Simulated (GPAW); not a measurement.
The system is SiC (Moissanite).

```
CELL_PARAMETERS angstrom
3.07600 0.00000 0.00000
-1.53800 2.66389 0.00000
0.00000 0.00000 5.04800
ATOMIC_POSITIONS crystal
Si 0.66667 0.33333 0.50000
Si 0.33333 0.66667 0.00000
C 0.66667 0.33333 0.88500
C 0.33333 0.66667 0.38500
```

| Item | Value |
| --- | --- |
| Program | GPAW 26.7.0 |
| Task | relaxation of cell and atoms |
| Functional | revTPSS |
| Dispersion | D3 |
| Potentials or basis | GPAW PAW data sets (gpaw-data 1.2.1) |
| Cutoff | 800 eV |
| Basis | pw |
| k mesh | 7 × 7 × 4 |
| Occupations | fermi-dirac, width 0.05 eV |
| Spin | no spin polarisation |

At the start: pressure -0.6 GPa; volume 10.34 Å³/atom.

Task: Where does the relaxation end?

Result: Over 7 steps the energy falls by 8.9 meV/atom and the volume is 10.30 Å³/atom (-0.4 %); space group P6_3mc (No. 186, to 0.05 Å).

The path:
| step | energy change (eV) | largest force (eV/Å) | pressure (GPa) | volume (Å³) |
| --- | --- | --- | --- | --- |
| 1 | 0.0000 | 0.7432 | -0.59 | 41.36 |
| 2 | -0.0254 | 0.4103 | -0.68 | 41.35 |
| 3 | -0.0353 | 0.0488 | -0.51 | 41.30 |
| 4 | -0.0355 | 0.0038 | -0.46 | 41.29 |
| 5 | -0.0355 | 0.0115 | -0.36 | 41.28 |
| 6 | -0.0356 | 0.0124 | 0.01 | 41.21 |
| 7 | -0.0356 | 0.0042 | 0.05 | 41.20 |

Final structure:
```
Si C
1.0
     3.07252    0.00000    0.00000
    -1.53626    2.66088    0.00000
     0.00000    0.00000    5.03963
Si C
2 2
Direct
  0.66667 0.33333 0.50451
  0.33333 0.66667 0.00451
  0.66667 0.33333 0.88050
  0.33333 0.66667 0.38050
```

Caveat: the real-space grid changes only in steps as the cell moves; the PAW data sets were made with another functional, which shifts forces and pressure a little.

The revTPSS+D3 cell relaxation behind this (4 atoms in its input) took 13 min (wall time) on one thread of Intel Xeon Platinum 8259CL (Skylake/Cascade Lake). The host was shared, so the time is rough.
